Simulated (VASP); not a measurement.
A run of VASP 6.6.1 is set up as follows.

File INCAR:

```
PREC = Accurate
ENCUT = 520
EDIFF = 1E-6
ISMEAR = 0
SIGMA = 0.02
LREAL = False
LASPH = True
NELM = 100
ALGO = Fast
ISIF = 2
LWAVE = False
LCHARG = False
GGA = PS
NBANDS = 11
ISYM = 0
```

The input KPOINTS:

```
Automatic mesh
0
Gamma
  9 9 8
```

File POSCAR:

```
BeTe
1.0
    3.8455650167      0.0000000000      0.0000000000
   -1.9227825083      3.3303569964      0.0000000000
    1.9227825083     -1.1101189988      3.3562893959
Be Te
1 1
Direct
    0.0000000000      0.0000000000      0.0000000000
    0.7500000000      0.2500000000      0.7500000000
```

Potentials or basis: VASP PAW PBE potentials, release 64 (Be, Te).

Run with:

```sh
$ cat potpaw_PBE.64/Be/POTCAR potpaw_PBE.64/Te/POTCAR > POTCAR
$ mpirun -np 1 vasp_std > vasp.out
```

**Question.** Estimate the largest force.

**Answer.** 0.339 eV/Å.

**Question.** Predict the band gap on the k mesh.

**Answer.** 1.63 eV, indirect (least direct gap 2.62 eV).

Stress tensor (GPa, compression positive):
```
 5.06  0.00  0.00
 0.00  5.06  0.00
 0.00  0.00 -3.47
```

Caveat: the PAW data sets were made with another functional, which shifts forces and pressure a little; spin-orbit coupling is left out, which moves the levels of the heavy elements; an odd mesh through Γ misses points on the zone boundary, where band edges often lie.

Run time: the PBEsol single point behind this (2 atoms in its input) needed 60 s (wall time) on one MPI rank of Intel Xeon 6975P-C (Granite Rapids). The host was shared with other jobs, which can slow a run.
